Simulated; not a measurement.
# ZnNi (P4/mmm): a series of runs

One crystal, ZnNi, is run at these levels: revPBE+U, BPBE, LDA+U; tasks: molecular dynamics, density of states, ladder of functionals.

All numbers are computed with an electronic-structure code; they aren't measurements. Logs are shortened: lines on timing, memory, paths and dates and some standing lists are left out, and cuts for length are marked.

### 1 Starting point

The structure is tetragonal, space group P4/mmm (No. 123). The conventional cell has a = 2.754 Å, b = 2.754 Å, c = 3.214 Å, α = 90.00°, β = 90.00°, γ = 90.00°. Zn (site symmetry 4/mmm) is surrounded by 8 Ni at 2.52 Å and 4 Zn at 2.75 Å. Ni (site symmetry 4/mmm) is surrounded by 8 Zn at 2.52 Å and 4 Ni at 2.75 Å.

### 2 Molecular dynamics, revPBE+U, collinear spin, ferromagnetic start

run.py

```python
import json

import ase.io
import numpy as np

import dft as az

atoms = ase.io.read("ZnNi.cif")
atoms.info.pop("occupancy", None)
atoms.set_initial_magnetic_moments([0.0, 1.0])

calculation = (
    az.Crystal.from_ase(atoms)
    .calculation()
    .basis(density_ratio=12)
    .kpoints(6, 6, 5)
    .functional("revpbe")
    .pseudopotentials(kind="paw")
    .hubbard(double_counting="amf")
    .hubbard("Ni", "d", u_eff=2.0)
    .spin("collinear")
    .occupations(method="fermi_dirac", width=0.15)
    .md(timestep=1.0, steps=20, ensemble="nve", temperature=600.0, initial_velocities="maxwell_boltzmann", seed=8246)
)
outcome = calculation.run(threads=2, events_out="events.jsonl")

report = outcome.report
for line in open("events.jsonl"):
    event = json.loads(line)
    if event["event"] == "scf_iter":
        d = event["data"]
        print(f"SCF {d['iter']:3d}  HF = {d['harris_foulkes_ev']:.6f} eV  dr2 = {d['dr2_ev']:.2e} eV")
    elif event["event"] in ("relax_step", "md_step"):
        d = event["data"]
        print(f"{event['event']} {d['step']:3d}  E = {d['lagrangian_ev']:.6f} eV")
np.set_printoptions(precision=5, suppress=True, linewidth=110)
print("converged:", report["converged"], "after", report["n_iterations"], "iterations")
print(f"free energy {report['free_energy_ev']:.6f} eV, Fermi level {report['fermi_energy_ev']:.4f} eV")
for key in ("band_edges_ev", "magnetization_mub", "site_moments_mub", "site_moments_nc_mub", "forces_ev_ang",
                "stress_gpa", "kpoints_frac", "eigenvalues_ev"):
    if report.get(key) is not None:
        print(key, np.array(report[key]), sep="\n")
```

ZnNi.cif

```cif
data_ZnNi
_cell_length_a 2.75418091
_cell_length_b 2.75418091
_cell_length_c 3.21400000
_cell_angle_alpha 90.00000000
_cell_angle_beta 90.00000000
_cell_angle_gamma 90.00000000
_space_group_name_H-M_alt 'P4/mmm'
_space_group_name_Hall '-P 4 2'
_space_group_IT_number 123
loop_
_space_group_symop_operation_xyz
'x,y,z'
'-x,-y,-z'
'-y,x,z'
'y,-x,-z'
'-x,-y,z'
'x,y,-z'
'y,-x,z'
'-y,x,-z'
'x,-y,-z'
'-x,y,z'
'-y,-x,-z'
'y,x,z'
'-x,y,-z'
'x,-y,z'
'y,x,-z'
'-y,-x,z'
loop_
_atom_site_label
_atom_site_type_symbol
_atom_site_symmetry_multiplicity
_atom_site_Wyckoff_symbol
_atom_site_fract_x
_atom_site_fract_y
_atom_site_fract_z
_atom_site_occupancy
Zn1 Zn 1 d 0.5000000000 0.5000000000 0.5000000000 1
Ni1 Ni 1 a 0.0000000000 0.0000000000 0.0000000000 1
```

Potentials or basis: built-in PAW.

Started as:

```sh
$ python run.py
```

Standard output:

```text
DeckWarning: md: disabling space-group detection — thermal motion breaks the input geometry's symmetry, so no spatial operation reduces the k-mesh or symmetrises the density; time reversal is kept, so that k and −k are solved as one point where they differ and the mesh holds both, and exact exchange and, on two spinor components, a DFT+U term hold to it where the run has them: on two components no moment then forms, and a state t [...]
DeckWarning: basis.ecutwfc = 420 eV, auto-derived from the records' recommended cutoffs: set by Zn (normal level)
PlacementWarning: RAYON_NUM_THREADS=2 ignored (pool sized by the plan → 2); use plan(threads=…)
RunWarning: a single point of the input's cell can leave the moments in the input for a lower state (scf.lower_state_search): this run first made a single point of its cell. This run's own SCFs start from that state's density, with no starting moments. The single point did not stay on the moments in the input, or on the state to which they lead. To start from the moments in the input alone, type scf.lower_state_search: off (mome [...]
RunWarning: the starting moments were not kept: the SCF closed with an absolute magnetisation of 4.1e-6 μB, where they sum to 1 μB in size (1 site). That is at most 0.1 of that sum. Measured as dr2_m measures the in/out step, that magnetisation stands 1.9e-11 eV from none, at or under the dr2_threshold of 1.0e-7 eV: it is no larger than a step whose dr2_m would equal this threshold. The system may hold no moment; this SCF shows  [...]
RunWarning: the starting moments were not kept: the SCF closed with an absolute magnetisation of 1.0e-6 μB, where they sum to 1 μB in size (1 site). That is at most 0.1 of that sum. Measured as dr2_m measures the in/out step, that magnetisation stands 2.5e-13 eV from none, at or under the dr2_threshold of 1.0e-7 eV: it is no larger than a step whose dr2_m would equal this threshold. The system may hold no moment; this SCF shows  [...]
RunWarning: the starting moments were not kept: the SCF closed with an absolute magnetisation of 2.1e-6 μB, where they sum to 1 μB in size (1 site). That is at most 0.1 of that sum. Measured as dr2_m measures the in/out step, that magnetisation stands 1.0e-12 eV from none, at or under the dr2_threshold of 1.0e-7 eV: it is no larger than a step whose dr2_m would equal this threshold. The system may hold no moment; this SCF shows  [...]
RunWarning: the starting moments were not kept: the SCF closed with an absolute magnetisation of 1.4e-6 μB, where they sum to 1 μB in size (1 site). That is at most 0.1 of that sum. Measured as dr2_m measures the in/out step, that magnetisation stands 4.4e-13 eV from none, at or under the dr2_threshold of 1.0e-7 eV: it is no larger than a step whose dr2_m would equal this threshold. The system may hold no moment; this SCF shows  [...]
RunWarning: the starting moments were not kept: the SCF closed with an absolute magnetisation of 1.1e-6 μB, where they sum to 1 μB in size (1 site). That is at most 0.1 of that sum. Measured as dr2_m measures the in/out step, that magnetisation stands 1.8e-12 eV from none, at or under the dr2_threshold of 1.0e-7 eV: it is no larger than a step whose dr2_m would equal this threshold. The system may hold no moment; this SCF shows  [...]
RunWarning: the starting moments were not kept: the SCF closed with an absolute magnetisation of 3.3e-6 μB, where they sum to 1 μB in size (1 site). That is at most 0.1 of that sum. Measured as dr2_m measures the in/out step, that magnetisation stands 1.0e-11 eV from none, at or under the dr2_threshold of 1.0e-7 eV: it is no larger than a step whose dr2_m would equal this threshold. The system may hold no moment; this SCF shows  [...]
RunWarning: the starting moments were not kept: the SCF closed with an absolute magnetisation of 5.2e-6 μB, where they sum to 1 μB in size (1 site). That is at most 0.1 of that sum. Measured as dr2_m measures the in/out step, that magnetisation stands 3.1e-11 eV from none, at or under the dr2_threshold of 1.0e-7 eV: it is no larger than a step whose dr2_m would equal this threshold. The system may hold no moment; this SCF shows  [...]
RunWarning: the starting moments were not kept: the SCF closed with an absolute magnetisation of 3.6e-6 μB, where they sum to 1 μB in size (1 site). That is at most 0.1 of that sum. Measured as dr2_m measures the in/out step, that magnetisation stands 2.1e-11 eV from none, at or under the dr2_threshold of 1.0e-7 eV: it is no larger than a step whose dr2_m would equal this threshold. The system may hold no moment; this SCF shows  [...]
RunWarning: the starting moments were not kept: the SCF closed with an absolute magnetisation of 2.8e-6 μB, where they sum to 1 μB in size (1 site). That is at most 0.1 of that sum. Measured as dr2_m measures the in/out step, that magnetisation stands 4.5e-12 eV from none, at or under the dr2_threshold of 1.0e-7 eV: it is no larger than a step whose dr2_m would equal this threshold. The system may hold no moment; this SCF shows  [...]
RunWarning: the starting moments were not kept: the SCF closed with an absolute magnetisation of 9.7e-7 μB, where they sum to 1 μB in size (1 site). That is at most 0.1 of that sum. Measured as dr2_m measures the in/out step, that magnetisation stands 2.1e-13 eV from none, at or under the dr2_threshold of 1.0e-7 eV: it is no larger than a step whose dr2_m would equal this threshold. The system may hold no moment; this SCF shows  [...]
RunWarning: the starting moments were not kept: the SCF closed with an absolute magnetisation of 1.7e-6 μB, where they sum to 1 μB in size (1 site). That is at most 0.1 of that sum. Measured as dr2_m measures the in/out step, that magnetisation stands 2.9e-12 eV from none, at or under the dr2_threshold of 1.0e-7 eV: it is no larger than a step whose dr2_m would equal this threshold. The system may hold no moment; this SCF shows  [...]
RunWarning: the starting moments were not kept: the SCF closed with an absolute magnetisation of 1.5e-6 μB, where they sum to 1 μB in size (1 site). That is at most 0.1 of that sum. Measured as dr2_m measures the in/out step, that magnetisation stands 1.4e-12 eV from none, at or under the dr2_threshold of 1.0e-7 eV: it is no larger than a step whose dr2_m would equal this threshold. The system may hold no moment; this SCF shows  [...]
RunWarning: the starting moments were not kept: the SCF closed with an absolute magnetisation of 3.2e-6 μB, where they sum to 1 μB in size (1 site). That is at most 0.1 of that sum. Measured as dr2_m measures the in/out step, that magnetisation stands 6.6e-12 eV from none, at or under the dr2_threshold of 1.0e-7 eV: it is no larger than a step whose dr2_m would equal this threshold. The system may hold no moment; this SCF shows  [...]
RunWarning: the starting moments were not kept: the SCF closed with an absolute magnetisation of 2.7e-6 μB, where they sum to 1 μB in size (1 site). That is at most 0.1 of that sum. Measured as dr2_m measures the in/out step, that magnetisation stands 1.0e-11 eV from none, at or under the dr2_threshold of 1.0e-7 eV: it is no larger than a step whose dr2_m would equal this threshold. The system may hold no moment; this SCF shows  [...]
RunWarning: the starting moments were not kept: the SCF closed with an absolute magnetisation of 3.9e-6 μB, where they sum to 1 μB in size (1 site). That is at most 0.1 of that sum. Measured as dr2_m measures the in/out step, that magnetisation stands 9.5e-12 eV from none, at or under the dr2_threshold of 1.0e-7 eV: it is no larger than a step whose dr2_m would equal this threshold. The system may hold no moment; this SCF shows  [...]
RunWarning: the starting moments were not kept: the SCF closed with an absolute magnetisation of 4.0e-6 μB, where they sum to 1 μB in size (1 site). That is at most 0.1 of that sum. Measured as dr2_m measures the in/out step, that magnetisation stands 8.7e-12 eV from none, at or under the dr2_threshold of 1.0e-7 eV: it is no larger than a step whose dr2_m would equal this threshold. The system may hold no moment; this SCF shows  [...]
RunWarning: the starting moments were not kept: the SCF closed with an absolute magnetisation of 1.1e-6 μB, where they sum to 1 μB in size (1 site). That is at most 0.1 of that sum. Measured as dr2_m measures the in/out step, that magnetisation stands 1.0e-12 eV from none, at or under the dr2_threshold of 1.0e-7 eV: it is no larger than a step whose dr2_m would equal this threshold. The system may hold no moment; this SCF shows  [...]
RunWarning: the starting moments were not kept: the SCF closed with an absolute magnetisation of 5.0e-6 μB, where they sum to 1 μB in size (1 site). That is at most 0.1 of that sum. Measured as dr2_m measures the in/out step, that magnetisation stands 1.4e-11 eV from none, at or under the dr2_threshold of 1.0e-7 eV: it is no larger than a step whose dr2_m would equal this threshold. The system may hold no moment; this SCF shows  [...]
RunWarning: the starting moments were not kept: the SCF closed with an absolute magnetisation of 5.2e-6 μB, where they sum to 1 μB in size (1 site). That is at most 0.1 of that sum. Measured as dr2_m measures the in/out step, that magnetisation stands 2.4e-11 eV from none, at or under the dr2_threshold of 1.0e-7 eV: it is no larger than a step whose dr2_m would equal this threshold. The system may hold no moment; this SCF shows  [...]
RunWarning: the starting moments were not kept: the SCF closed with an absolute magnetisation of 3.8e-6 μB, where they sum to 1 μB in size (1 site). That is at most 0.1 of that sum. Measured as dr2_m measures the in/out step, that magnetisation stands 3.4e-12 eV from none, at or under the dr2_threshold of 1.0e-7 eV: it is no larger than a step whose dr2_m would equal this threshold. The system may hold no moment; this SCF shows  [...]
SCF   1  HF = -9168.088804 eV  dr2 = 1.08e+01 eV
SCF   2  HF = -9166.998725 eV  dr2 = 5.09e-01 eV
SCF   3  HF = -9166.737039 eV  dr2 = 2.80e-01 eV
SCF   4  HF = -9166.642327 eV  dr2 = 1.82e-02 eV
SCF   5  HF = -9166.648415 eV  dr2 = 8.83e-03 eV
SCF   6  HF = -9166.661782 eV  dr2 = 1.25e-03 eV
SCF   7  HF = -9166.666410 eV  dr2 = 5.27e-04 eV
SCF   8  HF = -9166.669548 eV  dr2 = 3.92e-04 eV
SCF   9  HF = -9166.706028 eV  dr2 = 2.48e-01 eV
SCF  10  HF = -9166.674888 eV  dr2 = 2.68e-05 eV
[... 91 further cycles ...]
SCF   2  HF = -9166.631739 eV  dr2 = 2.36e-11 eV
SCF   3  HF = -9166.631739 eV  dr2 = 8.45e-11 eV
md_step  19  E = -9166.631739 eV
SCF   1  HF = -9166.628203 eV  dr2 = 3.51e-05 eV
SCF   2  HF = -9166.628215 eV  dr2 = 7.06e-06 eV
SCF   3  HF = -9166.628239 eV  dr2 = 3.78e-05 eV
SCF   4  HF = -9166.628236 eV  dr2 = 1.09e-05 eV
SCF   5  HF = -9166.628235 eV  dr2 = 9.46e-07 eV
SCF   6  HF = -9166.628235 eV  dr2 = 2.65e-08 eV
SCF   7  HF = -9166.628235 eV  dr2 = 1.43e-10 eV
SCF   8  HF = -9166.628235 eV  dr2 = 1.14e-11 eV
md_step  20  E = -9166.628235 eV
converged: True after 8 iterations
free energy -9166.628235 eV, Fermi level 14.9683 eV
magnetization_mub
3.5541486198553685e-08
site_moments_mub
[0. 0.]
forces_ev_ang
[[ 0.00535  0.18489  0.8109 ]
 [-0.00535 -0.18489 -0.8109 ]]
kpoints_frac
[[ 0.       0.       0.     ]
 [ 0.       0.       0.2    ]
 [ 0.       0.       0.4    ]
 [ 0.       0.16667  0.     ]
 [ 0.       0.16667  0.2    ]
 [ 0.       0.16667  0.4    ]
 [ 0.       0.16667 -0.4    ]
[... 67 lines left out ...]
 [ 0.33333 -0.16667 -0.4    ]
 [ 0.33333 -0.16667 -0.2    ]
 [-0.5      0.       0.     ]
 [-0.5      0.       0.2    ]
 [-0.5      0.       0.4    ]
 [-0.5      0.16667  0.     ]
 [-0.5      0.16667  0.2    ]
 [-0.5      0.16667  0.4    ]
 [-0.5      0.16667 -0.4    ]
 [-0.5      0.16667 -0.2    ]
 [-0.5      0.33333  0.     ]
 [-0.5      0.33333  0.2    ]
 [-0.5      0.33333  0.4    ]
 [-0.5      0.33333 -0.4    ]
 [-0.5      0.33333 -0.2    ]
 [-0.5     -0.5      0.     ]
 [-0.5     -0.5      0.2    ]
 [-0.5     -0.5      0.4    ]]
```

Run time: 82 s. Hardware: 2 threads of Arm Neoverse V2, shared host; peak memory 0.63 GiB.

The path:
| step | potential energy change (eV) | largest force (eV/Å) | temperature (K) |
| --- | --- | --- | --- |
| 1 | 0.0000 | 0.0000 | 600 |
| 2 | 0.0002 | 0.0478 | 599 |
| 3 | 0.0007 | 0.0955 | 595 |
| 4 | 0.0015 | 0.1431 | 589 |
| 5 | 0.0026 | 0.1903 | 580 |
| 6 | 0.0041 | 0.2372 | 568 |
| 7 | 0.0058 | 0.2836 | 555 |
| 8 | 0.0079 | 0.3294 | 539 |
| 9 | 0.0102 | 0.3745 | 521 |
| 10 | 0.0127 | 0.4189 | 502 |
| 11 | 0.0155 | 0.4625 | 480 |
| 12 | 0.0184 | 0.5051 | 457 |
| 13 | 0.0216 | 0.5467 | 433 |
| 14 | 0.0249 | 0.5871 | 408 |
| 15 | 0.0283 | 0.6264 | 381 |
| 16 | 0.0318 | 0.6643 | 354 |
| 17 | 0.0354 | 0.7009 | 326 |
| 18 | 0.0390 | 0.7360 | 299 |
| 19 | 0.0426 | 0.7696 | 271 |
| 20 | 0.0461 | 0.8015 | 243 |
| 21 | 0.0496 | 0.8317 | 216 |

Eigenvalues of the final occupation matrices:
| site | spin | trace | eigenvalues |
| --- | --- | --- | --- |
| site 1 | 1 | 4.53 | 0.86 0.90 0.91 0.91 0.94 |
| site 1 | 2 | 4.53 | 0.86 0.90 0.91 0.91 0.94 |

Caveat: the k mesh is coarse (spacing up to 0.39 Å⁻¹), so the values aren't converged; the potentials were made for another functional, which shifts forces and pressure; the magnetic or orbital state may not be the lowest; the U is typed as a test and isn't derived for this compound; the starting moments weren't kept. The state reached can hang on the start; a lower one may exist.

### 3 Density of states, BPBE, collinear spin, ferromagnetic start

run.py: that of step 2 with these lines changed.

```diff
@@ -14,11 +14,16 @@
     .calculation()
-    .basis(density_ratio=12)
-    .kpoints(6, 6, 5)
-    .functional("revpbe")
-    .pseudopotentials(kind="paw")
-    .hubbard(double_counting="amf")
-    .hubbard("Ni", "d", u_eff=2.0)
+    .kpoints(10, 10, 8)
+    .functional(exchange="b88", correlation="pbe")
+    .pseudopotentials(kind="nc", accuracy="standard")
     .spin("collinear")
-    .occupations(method="fermi_dirac", width=0.15)
-    .md(timestep=1.0, steps=20, ensemble="nve", temperature=600.0, initial_velocities="maxwell_boltzmann", seed=8246)
+    .scf(extra_bands=6)
+    .occupations(method="fermi_dirac", width=0.05)
+    .density()
+    .potential()
+    .output_files(volumetric_format="npy")
+    .electron_localization_function()
+    .density_of_states(energy_step=0.05, projected=False, nscf_kmesh=(15, 15, 12))
+    .forces()
+    .stress()
+    .band_table(publish=True)
 )
```

ZnNi.cif is that of step 2.

Potentials or basis: PseudoDojo standard.

Started as:

```sh
$ python run.py
```

Wall time 45 s (2 threads of Arm Neoverse V2, shared host); peak memory 1.2 GiB.

The run converged. Its results:

- Free energy: -10258.1280 eV
- Pressure: -1.4 GPa
- Band gap on the k mesh: none (metal or under the smearing width)
- Net moment: 0.00 μB per cell
- Absolute moment: 0.00 μB per cell
- Density of states at the Fermi level: 0.60 states/eV per cell

Stress tensor (GPa, compression positive):
```
-1.90  0.00  0.00
 0.00 -1.90  0.00
 0.00  0.00 -0.37
```

Levels at points of the mesh, in eV from the Fermi level:
Spin up:
```csv
k point,band 16,band 17,band 18,band 19,band 20,band 21,band 22,band 23
"(0.00, 0.00, 0.00)",-2.12,-0.94,-0.94,-0.74,3.78,9.07,9.07,9.67
"(0.00, 0.00, -0.50)",-2.43,-1.41,-1.41,-0.86,-0.79,13.60,13.60,14.80
"(0.00, -0.50, 0.00)",-2.20,-2.15,-1.45,-1.01,0.23,10.62,10.96,11.95
"(0.00, -0.50, -0.50)",-1.84,-1.41,-1.14,-1.00,-0.73,2.92,3.35,16.43
"(-0.50, -0.50, 0.00)",-1.33,-1.33,-0.58,-0.58,-0.39,4.26,4.84,12.58
"(-0.50, -0.50, -0.50)",-3.06,-0.77,-0.38,4.80,5.27,5.27,5.41,5.41
```
Spin down:
```csv
k point,band 15,band 16,band 17,band 18,band 19,band 20,band 21,band 22,band 23,band 24
"(0.00, 0.00, 0.00)",-2.31,-2.12,-0.94,-0.94,-0.74,3.78,9.07,9.07,9.67,14.00
"(0.00, 0.00, -0.50)",-5.61,-2.43,-1.41,-1.41,-0.86,-0.79,13.60,13.60,14.80,14.80
"(0.00, -0.50, 0.00)",-4.12,-2.20,-2.15,-1.45,-1.01,0.23,10.62,10.96,11.95,13.49
"(0.00, -0.50, -0.50)",-2.14,-1.84,-1.41,-1.14,-1.00,-0.73,2.92,3.35,16.43,17.85
"(-0.50, -0.50, 0.00)",-1.52,-1.33,-1.33,-0.58,-0.58,-0.39,4.26,4.84,12.58,14.16
"(-0.50, -0.50, -0.50)",-3.06,-3.06,-0.77,-0.38,4.80,5.27,5.27,5.41,5.41,5.79
```

States per cell in windows of 0.5 eV (zero at the Fermi level; states under -8 eV left out):
```csv
from (eV),up,down
-8.0,0.28,0.28
-7.5,2.21,2.21
-7.0,2.39,2.39
-6.5,0.28,0.28
-6.0,0.12,0.12
-5.5,0.12,0.12
-5.0,0.13,0.13
-4.5,0.15,0.15
-4.0,0.18,0.18
-3.5,0.18,0.18
-3.0,0.44,0.44
-2.5,0.78,0.78
-2.0,1.07,1.07
-1.5,1.22,1.22
-1.0,1.04,1.04
-0.5,0.21,0.21
0.0,0.20,0.20
0.5,0.20,0.20
1.0,0.15,0.15
1.5,0.13,0.13
2.0,0.10,0.10
2.5,0.09,0.09
3.0,0.10,0.10
3.5,0.13,0.13
4.0,0.15,0.15
4.5,0.18,0.18
5.0,0.18,0.18
5.5,0.18,0.18
6.0,0.17,0.17
6.5,0.16,0.16
7.0,0.16,0.16
7.5,0.16,0.16
```

Caveat: the potentials were made for another functional, which shifts forces and pressure; the starting moments weren't kept.

(Part 1 of 2 ends here.)
